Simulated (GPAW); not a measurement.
# HoZn in GPAW: convergence with plane-wave cutoff (eV)

HoZn:

```
Ho Zn
1.0
     3.54800    0.00000    0.00000
     0.00000    3.54800    0.00000
     0.00000    0.00000    3.54800
Ho Zn
1 1
Direct
  0.00000 0.00000 0.00000
  0.50000 0.50000 0.50000
```

- Program: GPAW 26.7.0
- Task: convergence study
- Functional: PBE
- Potentials or basis: GPAW PAW data sets (gpaw-data 1.2.1)
- Cutoff: 300 eV
- Basis: pw
- k mesh: 6 × 6 × 6
- Occupations: fermi-dirac, width 0.05 eV
- Spin: collinear spin, ferromagnetic start
- Starting moments: [4.0, 0.0] μB

These are the settings of the first run; the series varies plane-wave cutoff (eV), with any setting tied to it.

Hardware: 1 thread of Intel(R) Xeon(R) Platinum 8375C CPU @ 2.90GHz (Ice Lake), with other jobs on the host.

Question: The values tried are 300, 350, 400, 500, 600, 700, 800, 1000, 1200, loosest first. From which on does the pressure stay within 0.1 GPa of the tightest run that finished?

Answer: From 800 on.

```csv
plane-wave cutoff (eV),"energy less the tightest run, at zero smearing (meV/atom)",pressure (GPa),largest site moment (μB),SCF cycles,CPU time (s),peak memory (GiB)
300,262.91,-0.45,3.49,16,28,0.16
350,179.02,-0.71,3.49,17,25,0.17
400,99.38,-0.47,3.48,17,36,0.18
500,22.29,1.72,3.48,17,47,0.19
600,15.38,2.13,3.48,17,64,0.2
700,7.68,2.00,3.48,17,59,0.23
800,2.96,2.22,3.48,17,68,0.24
1000,1.45,2.21,3.48,17,110,0.28
1200,0.00,2.28,3.48,17,110,0.33
```

Against the tightest run, the largest site moment stays within 0.02 μB from 300 on. Not settled before the last step: the energy (to 1 meV/atom). The tightest run that finished is the yardstick and may itself not be fully converged.

Caveat, for the tightest run too: one-centre terms of the f shell are cut off; the magnetic or orbital state may not be the lowest. The state reached can hang on the start; a lower one may exist.
